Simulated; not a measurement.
Crystal: CuO.

```
Cu O
1.0
     1.99097   -2.15355    0.00000
     1.99097    2.15355    0.00000
     0.00000    0.00000    5.15593
Cu O
2 2
Direct
  0.50000 0.00000 0.00000
  0.00000 0.50000 0.50000
  0.50000 0.50000 0.25000
  0.50000 0.50000 0.75000
```

Measurements of this composition are mostly on another form, of space group No. 15.

Base run:

* Program: an electronic-structure code
* Functional: PBEsol
* Potentials or basis: all-electron LAPW, scalar-relativistic
* Cutoff: 406 eV
* Density cutoff: 1622 eV
* Basis error allowed: 0.002 eV/atom
* k mesh: 9 × 9 × 5
* Occupations: fermi-dirac, width 0.05 eV
* Spin: no spin polarisation
* Hubbard terms: Cu d U = 2 eV

Its results: band gap on the k mesh none (metal or under the smearing width); pressure -5.1 GPa.

Task: The run is repeated on the same cell with these changes: hubbard terms from Cu d U = 2 eV to Cu d U = 8 eV. What comes out?

Result: Band gap on the k mesh none (metal or under the smearing width); pressure -1.2 GPa.

Caveats: U is the effective U less J, on atomic orbitals that reach past the spheres; the run has no spin polarisation; U without spin polarisation on a metal has little footing.

Not every run made on this cell is shown here.

Cost: of two timed runs behind this (inputs of 4 atoms), the shorter took 24 s of wall time and the longer 25 s, on 2 threads of Arm Neoverse V2. Launch command: `dft run input.yaml --threads 2 --pin off --max-ram 8192MiB --backend cpu --events-out ev --progress --plain --runs-dir out`. The hosts were shared, and the program was a development build.
